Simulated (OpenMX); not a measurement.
# Ti in OpenMX: reference runs

Aim: a first look at Ti with PBE, on the cell as given.

All numbers are computed with OpenMX 3.8.5; they aren't measurements. Logs are shortened: lines on timing, memory, paths and dates and some standing lists are left out, and cuts for length are marked.

## 1. The cell of the first run

The cell holds a slab with vacuum, 5 atoms: a = 2.950 Å, b = 2.950 Å, c = 24.372 Å, α = 90.00°, β = 90.00°, γ = 120.00°.

## 2. Single point, PBE (the (0 0 1) slab of Ti, cut from the database cell, not relaxed)

Input file Ti.dat:

```
System.CurrrentDirectory             ./
System.Name                          Ti
DATA.PATH                            ./DFT_DATA13
level.of.stdout                      1
level.of.fileout                     1
Species.Number                       2
<Definition.of.Atomic.Species
  Ti  Ti7.0-s3p2d2           Ti_PBE13
  E   H7.0-s2p1              E
Definition.of.Atomic.Species>

Atoms.Number                         7
Atoms.SpeciesAndCoordinates.Unit     FRAC
<Atoms.SpeciesAndCoordinates
    1  Ti    0.3333333333    0.6666666666    0.3077301822   6.000  6.000
    2  Ti    0.6666666667    0.3333333334    0.4038650911   6.000  6.000
    3  Ti    0.3333333333    0.6666666666    0.5000000000   6.000  6.000
    4  Ti    0.6666666667    0.3333333334    0.5961349089   6.000  6.000
    5  Ti    0.3333333333    0.6666666666    0.6922698178   6.000  6.000
    6  E     0.3333333333    0.6666666666    0.7825373379   0.000  0.000
    7  E     0.3333333333    0.6666666666    0.2174626621   0.000  0.000
Atoms.SpeciesAndCoordinates>

Atoms.UnitVectors.Unit               Ang
<Atoms.UnitVectors
     2.9499978604    0.0000000000    0.0000000000
    -1.4749989302    2.5547730882    0.0000000000
     0.0000000000    0.0000000000   24.3720000000
Atoms.UnitVectors>

scf.XcType                           GGA-PBE
scf.SpinPolarization                 off
scf.ElectronicTemperature            580.226
scf.energycutoff                     400.0
scf.maxIter                          100
scf.EigenvalueSolver                 band
scf.Kgrid                            11 11 1
scf.Mixing.Type                      rmm-diisk
scf.Init.Mixing.Weight               0.05
scf.Min.Mixing.Weight                0.001
scf.Max.Mixing.Weight                0.3
scf.Mixing.History                   25
scf.Mixing.StartPulay                8
scf.criterion                        1.0e-8
MD.Type                              nomd
```

Potentials or basis: OpenMX 2013 PBE set, Ti7.0-s3p2d2, grid cutoff 400 Ry.

Started as:

```bash
$ openmx Ti.dat -nt 1 > Ti.std
```

Ti.out:

```text
Required cutoff energy (Ryd) for 3D-grids = 400.0000
      Used cutoff energy (Ryd) for 3D-grids = 381.1009, 381.1009, 402.1744
  Num. of grids of a-, b-, and c-axes = 30, 30, 294

  Num.Grid1.    30
  Num.Grid2.    30
  Num.Grid3.   294

  Cell_Volume =   1239.543323420030 (Bohr^3)
  GridVol     =      0.004684593059 (Bohr^3)
  Cell vectors (bohr) of the grid cell (gtv)
    gtv_a =  0.185822920768,  0.000000000000,  0.000000000000
    gtv_b = -0.092911460384,  0.160927369990,  0.000000000000
    gtv_c =  0.000000000000,  0.000000000000,  0.156654427870
    |gtv_a| =  0.185822920768
    |gtv_b| =  0.185822920767
    |gtv_c| =  0.156654427870

***********************************************************

***********************************************************
                  SCF history at MD= 1
***********************************************************

   SCF=   1  NormRD=  1.000000000000  Uele= -70.597524569658
   SCF=   2  NormRD= 13.235336855450  Uele= -68.332280439889
   SCF=   3  NormRD= 13.074567712521  Uele= -68.338230609674
   SCF=   4  NormRD=  4.771931026656  Uele= -68.638489984122
   SCF=   5  NormRD=  2.212633805240  Uele= -68.853923537725
   SCF=   6  NormRD=  1.332815883288  Uele= -69.021314875682
   SCF=   7  NormRD=  1.132201276844  Uele= -69.175647601550
   SCF=   8  NormRD=  0.758783036434  Uele= -69.485569614039
   SCF=   9  NormRD= 14.295464338473  Uele= -71.289646886596
   SCF=  10  NormRD=  1.079693530885  Uele= -69.779149348244
[... 9 lines left out ...]
   SCF=  20  NormRD=  0.000165110628  Uele= -69.802745094807
   SCF=  21  NormRD=  0.000039286924  Uele= -69.802739698482
   SCF=  22  NormRD=  0.000048651240  Uele= -69.802734761610
   SCF=  23  NormRD=  0.000037230585  Uele= -69.802732896734
   SCF=  24  NormRD=  0.000014212262  Uele= -69.802729060697
   SCF=  25  NormRD=  0.000004686421  Uele= -69.802726877234
   SCF=  26  NormRD=  0.000001626707  Uele= -69.802726169821
   SCF=  27  NormRD=  0.000000330616  Uele= -69.802725769323
   SCF=  28  NormRD=  0.000000093101  Uele= -69.802725737621
   SCF=  29  NormRD=  0.000000023021  Uele= -69.802725732133

***********************************************************
        Total energy (Hartree) at MD = 1
***********************************************************

  Uele.        -69.802725732133

  Ukin.        119.701059043733
  UH0.       -2896.412742328618
  UH1.           0.022063891622
  Una.        -170.519941930721
  Unl.          28.942882794707
  Uxc0.        -21.382753400895
  Uxc1.        -21.382753400895
  Ucore.      2664.568572564857
  Uhub.          0.000000000000
  Ucs.           0.000000000000
  Uzs.           0.000000000000
  Uzo.           0.000000000000
  Uef.           0.000000000000
  UvdW           0.000000000000
  Utot.       -296.463612766209

  Note:
[... 19 lines left out ...]
  (see also PRB 72, 045121(2005) for the energy contributions)

  Chemical potential (Hartree)      -0.188253384194

***********************************************************
           Eigenvalues (Hartree) of SCF KS-eq.
***********************************************************

   Chemical Potential (Hatree) =  -0.18825338419411
   Number of States            =  59.99999999999999
   Eigenvalues
              Up-spin           Down-spin

   kloop=0
   k1=  -0.45454 k2=  -0.45455 k3=   0.00000

    1   -2.28016279950486  -2.28016279950486
    2   -2.28016219852783  -2.28016219852783
    3   -2.27393571282244  -2.27393571282244
    4   -2.27375570231958  -2.27375570231958
    5   -2.27280927609531  -2.27280927609531
    6   -1.41645089031840  -1.41645089031840
[... 29 lines left out ...]
   36   -0.14512575417462  -0.14512575417462
   37   -0.13814841017803  -0.13814841017803
   [... 68 higher levels ...]

   kloop=1
   k1=  -0.45454 k2=  -0.36364 k3=   0.00000

    1   -2.27996601516962  -2.27996601516962
    2   -2.27996599885181  -2.27996599885181
    3   -2.27373359231677  -2.27373359231677
    4   -2.27355875338241  -2.27355875338241
    5   -2.27261465586765  -2.27261465586765
    6   -1.41541556104596  -1.41541556104596
[... 29 lines left out ...]
   36   -0.16324620808674  -0.16324620808674
   37   -0.14000335775343  -0.14000335775343
   [... 68 higher levels ...]

   [... 58 further k-points ...]

   kloop=60
   k1=   0.00000 k2=  -0.00000 k3=   0.00000

    1   -2.28319558268262  -2.28319558268262
    2   -2.28317137814643  -2.28317137814643
    3   -2.27798338130510  -2.27798338130510
    4   -2.27633322676724  -2.27633322676724
    5   -2.27413361762974  -2.27413361762974
    6   -1.41738446012586  -1.41738446012586
[... 29 lines left out ...]
   36   -0.16024223854444  -0.16024223854444
   37   -0.15993807185784  -0.15993807185784
   [... 68 higher levels ...]

***********************************************************
                   Mulliken populations
***********************************************************

  Total spin moment (muB)   0.000000000

                    Up spin      Down spin     Sum           Diff
      1   Ti      5.991442733  5.991442733  11.982885466   0.000000000
      2   Ti      5.985291985  5.985291985  11.970583969   0.000000000
      3   Ti      6.003086474  6.003086474  12.006172948   0.000000000
      4   Ti      5.985291986  5.985291986  11.970583972   0.000000000
      5   Ti      5.991442735  5.991442735  11.982885470   0.000000000
      6    E      0.021722044  0.021722044   0.043444087   0.000000000
      7    E      0.021722044  0.021722044   0.043444087   0.000000000

 Sum of MulP: up   =    30.00000 down          =    30.00000
              total=    60.00000 ideal(neutral)=    60.00000

  Decomposed Mulliken populations

    1   Ti          Up spin      Down spin     Sum           Diff
            multiple
  s           0    0.991243159  0.991243159   1.982486317   0.000000000
   sum over m      0.991243159  0.991243159   1.982486317   0.000000000
  s           1    0.389374594  0.389374594   0.778749188   0.000000000
   sum over m      0.389374594  0.389374594   0.778749188   0.000000000
  s           2    0.006360202  0.006360202   0.012720404   0.000000000
   sum over m      0.006360202  0.006360202   0.012720404   0.000000000
   sum over m+mul  1.386977955  1.386977955   2.773955910   0.000000000
  px          0    0.984777736  0.984777736   1.969555472   0.000000000
  py          0    0.984800866  0.984800866   1.969601731   0.000000000
  pz          0    0.989243664  0.989243664   1.978487329   0.000000000
   sum over m      2.958822266  2.958822266   5.917644533   0.000000000
  px          1    0.095159601  0.095159601   0.190319201   0.000000000
  py          1    0.095189567  0.095189567   0.190379133   0.000000000
  pz          1    0.099192629  0.099192629   0.198385257   0.000000000
   sum over m      0.289541796  0.289541796   0.579083592   0.000000000
   sum over m+mul  3.248364062  3.248364062   6.496728125   0.000000000
  d3z^2-r^2   0    0.246414839  0.246414839   0.492829678   0.000000000
  dx^2-y^2    0    0.305403463  0.305403463   0.610806925   0.000000000
  dxy         0    0.307460124  0.307460124   0.614920248   0.000000000
  dxz         0    0.266696401  0.266696401   0.533392803   0.000000000
  dyz         0    0.266499543  0.266499543   0.532999086   0.000000000
   sum over m      1.392474370  1.392474370   2.784948741   0.000000000
  d3z^2-r^2   1   -0.004041811 -0.004041811  -0.008083623   0.000000000
  dx^2-y^2    1   -0.007423111 -0.007423111  -0.014846222   0.000000000
  dxy         1   -0.007371256 -0.007371256  -0.014742513   0.000000000
  dxz         1   -0.008773129 -0.008773129  -0.017546258   0.000000000
  dyz         1   -0.008764347 -0.008764347  -0.017528694   0.000000000
   sum over m     -0.036373654 -0.036373654  -0.072747309   0.000000000
   sum over m+mul  1.356100716  1.356100716   2.712201432   0.000000000
[... 129 lines left out ...]
    6    E          Up spin      Down spin     Sum           Diff
            multiple
  s           0    0.011571955  0.011571955   0.023143911   0.000000000
   sum over m      0.011571955  0.011571955   0.023143911   0.000000000
  s           1    0.005939582  0.005939582   0.011879164   0.000000000
   sum over m      0.005939582  0.005939582   0.011879164   0.000000000
   sum over m+mul  0.017511537  0.017511537   0.035023075   0.000000000
  px          0    0.003886123  0.003886123   0.007772245   0.000000000
  py          0    0.003883538  0.003883538   0.007767076   0.000000000
  pz          0   -0.003559154 -0.003559154  -0.007118308   0.000000000
   sum over m      0.004210506  0.004210506   0.008421013   0.000000000
   sum over m+mul  0.004210506  0.004210506   0.008421013   0.000000000

    7    E          Up spin      Down spin     Sum           Diff
            multiple
  s           0    0.011571955  0.011571955   0.023143911   0.000000000
   sum over m      0.011571955  0.011571955   0.023143911   0.000000000
  s           1    0.005939582  0.005939582   0.011879164   0.000000000
   sum over m      0.005939582  0.005939582   0.011879164   0.000000000
   sum over m+mul  0.017511537  0.017511537   0.035023075   0.000000000
  px          0    0.003886123  0.003886123   0.007772245   0.000000000
  py          0    0.003883538  0.003883538   0.007767076   0.000000000
  pz          0   -0.003559154 -0.003559154  -0.007118308   0.000000000
   sum over m      0.004210506  0.004210506   0.008421013   0.000000000
   sum over m+mul  0.004210506  0.004210506   0.008421013   0.000000000

***********************************************************
       xyz-coordinates (Ang) and forces (Hartree/Bohr)
***********************************************************

<coordinates.forces
  7
    1    Ti     0.00000   1.70318   7.50000  -0.000051382760  0.000268440084  0.013564158115
    2    Ti     1.47500   0.85159   9.84300   0.000080795889 -0.000524268875 -0.012815590970
    3    Ti     0.00000   1.70318  12.18600  -0.000058971782  0.000511746414 -0.000000000026
    4    Ti     1.47500   0.85159  14.52900   0.000080795889 -0.000524268875  0.012815590933
    5    Ti     0.00000   1.70318  16.87200  -0.000051382760  0.000268440084 -0.013564158066
    6     E     0.00000   1.70318  19.07200   0.000000035404 -0.000000022333  0.000594246132
    7     E     0.00000   1.70318   5.30000   0.000000035403 -0.000000022333 -0.000594246131
coordinates.forces>

***********************************************************
       Fractional coordinates of the final structure
***********************************************************

     1     Ti     0.33333333330000   0.66666666660000   0.30773018220000
     2     Ti     0.66666666670000   0.33333333340000   0.40386509110000
     3     Ti     0.33333333330000   0.66666666660000   0.50000000000000
     4     Ti     0.66666666670000   0.33333333340000   0.59613490890000
     5     Ti     0.33333333330000   0.66666666660000   0.69226981780000
     6      E     0.33333333330000   0.66666666660000   0.78253733790000
     7      E     0.33333333330000   0.66666666660000   0.21746266210000
```

Wall time 4.2 min (1 thread of Arm Neoverse V1, shared host); peak memory 1.4 GiB.

Results:

| Item | Value |
| --- | --- |
| Free energy | -8067.2637 eV |
| Largest force | 0.698 eV/Å |
| Band gap on the k mesh | none (metal or under the smearing width) |
| Work function | 4.23 eV |

Forces on the atoms (eV/Å):
```
Ti  -0.003  0.014  0.697
Ti   0.004 -0.027 -0.659
Ti  -0.003  0.026  0.000
Ti   0.004 -0.027  0.659
Ti  -0.003  0.014 -0.697
```

Levels at points of the mesh, in eV from the Fermi level:
```tsv
k point	band 25	band 26	band 27	band 28	band 29	band 30	band 31	band 32	band 33	band 34
(0.00, 0.00, 0.00)	-2.72	-0.10	-0.02	0.29	0.40	0.65	0.67	0.68	0.68	0.70
```

Caveat: the basis of atomic orbitals isn't converged, which shifts pressures, moduli and gaps.
